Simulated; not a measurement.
## NbAs2: a faulty run and its cure

Someone meant to compute NbAs2 with PBEsol, plane waves and PAW and wrote this input.

```yaml
crystal:
  lattice:
    - [2.478665068, -0.898542546, 0.0]
    - [2.478665068, 0.898542546, 0.0]
    - [-2.0272400446, 0.0, 3.594836947]
  atoms:
    - { symbol: Nb, position: [0.1574, 0.1574, 0.1965] }
    - { symbol: Nb, position: [0.8426, 0.8426, 0.8035] }
    - { symbol: As, position: [0.4059, 0.4059, 0.1084] }
    - { symbol: As, position: [0.5941, 0.5941, 0.8916] }
    - { symbol: As, position: [0.86, 0.86, 0.472] }
    - { symbol: As, position: [0.14, 0.14, 0.528] }
basis:
  ecutwfc: 420
kpoints:
  mp_grid: { grid: [12, 12, 6] }
hamiltonian:
  xc: pbesol
scf:
  occupations: { method: gaussian, width: 0.1 }
  max_iter: 83
output:
  forces: true
  stress: true
  eigenvalues: true
```

Command:

```bash
dft run input.yaml --threads 1 --pin off --max-ram 2560MiB --backend cpu --events-out ev --progress --plain --runs-dir out
```

From the log (HF is the Harris–Foulkes energy, dr2 the density residual in eV):

```text
Pseudopotential: Nb, paw, valence charge 13, recommended cutoff 420 eV (normal)
Pseudopotential: As, paw, valence charge 15, recommended cutoff 420 eV (normal)
Crystal: 6 atoms, lattice volume = 16.013 Å³
Basis set: ecut = 420 eV, 317 PW (Γ), exchange–correlation on 36×36×60 points (8 copies of the dense FFT grid, shifted against one another)
Bands: 52, of which v1, the nominal top of the filled ones, is band 43 counted from 1 (42 counted from 0)
Symmetry: 4 space group operations
Space group: C2/m (ITA 12), of the structure as read, at distance tolerance 2.5e-5 Å
k-points: 242 of 864
PAW frozen core: Nb, regenerated for the run's functional, and the local potential with it (the file was generated under x = pbe(κ = 0.804, μ = 0.2195), c = pbe(β = 0.0667))
PAW frozen core: As, regenerated for the run's functional, and the local potential with it (the file was generated under x = pbe(κ = 0.804, μ = 0.2195), c = pbe(β = 0.0667))
Initial density: superposition of atomic densities, corrected by the library's trained network
SCF iter   1: HF=-27771.636618 eV  Δρ=3.60e0  dr2=6.87e2
SCF iter   2: HF=-27560.720789 eV  Δρ=9.85e-1  dr2=1.07e2
SCF iter   3: HF=-27527.226201 eV  Δρ=3.92e-1  dr2=1.25e1
SCF iter   4: HF=-27522.963320 eV  Δρ=7.36e-2  dr2=4.33e-1
   ...
SCF iter   9: HF=-27523.202020 eV  Δρ=3.16e-4  dr2=8.63e-6
SCF iter  10: HF=-27523.202065 eV  Δρ=1.17e-4  dr2=9.03e-7
SCF iter  11: F=-27523.202073 eV  HF=-27523.202073 eV  Δρ=2.40e-5  dr2=6.40e-8
SCF 1 converged in 11 iterations: F = -27523.202073 eV  dr2 = 6.40e-8
SCF converged after 11 iterations
Free energy (F): -27523.202073 eV
E sigma→0 (E₀):  -27523.199834 eV
Entropy (-TS):   -0.004477 eV (-0.746 meV/atom)
Fermi energy:    107.260643 eV
--- Forces (eV/Å), atoms counted from 1 ---
  atom   1  Nb    30.25104508     0.00000000     3.56495950
  atom   2  Nb   -30.25104508     0.00000000    -3.56495950
  atom   3  As   -74.11611510     0.00000000    78.34910272
  atom   4  As    74.11611510    -0.00000000   -78.34910272
  atom   5  As    29.95005587     0.00000000    10.96272797
  atom   6  As   -29.95005587    -0.00000000   -10.96272797
--- Stress (GPa, compression-positive) ---
    14327.265560      -0.000000     117.155717
       -0.000000   12358.779277       0.000000
      117.155905       0.000000   13434.175009
  P = ⅓ Tr σ = 13373.4066 GPa (133734.066 kbar)
```

Question: The run finished without an error. What is wrong all the same?

Answer: The fault is lattice vectors converted from bohr twice. Every length is 0.529 of its true value, so the cell is crushed to 15 % of its volume. The cure is the vectors in angstrom.

Mended input, as a difference (which also takes the iteration limit of the reference run):

```diff
 crystal:
   lattice:
-    - [2.478665068, -0.898542546, 0.0]
-    - [2.478665068, 0.898542546, 0.0]
-    - [-2.0272400446, 0.0, 3.594836947]
+    - [4.684, -1.698, 0.0]
+    - [4.684, 1.698, 0.0]
+    - [-3.83093, 0.0, 6.79326]
 scf:
-  max_iter: 83
```

With the mended input the run converges and gives no gap, a largest force of 0.201 eV/Å. The faulty run's energy lay 121 eV per atom higher.

The mended run took 39 s on 1 thread of Intel(R) Xeon(R) 6975P-C (Granite Rapids), on a shared host, peak memory 1.1 GiB.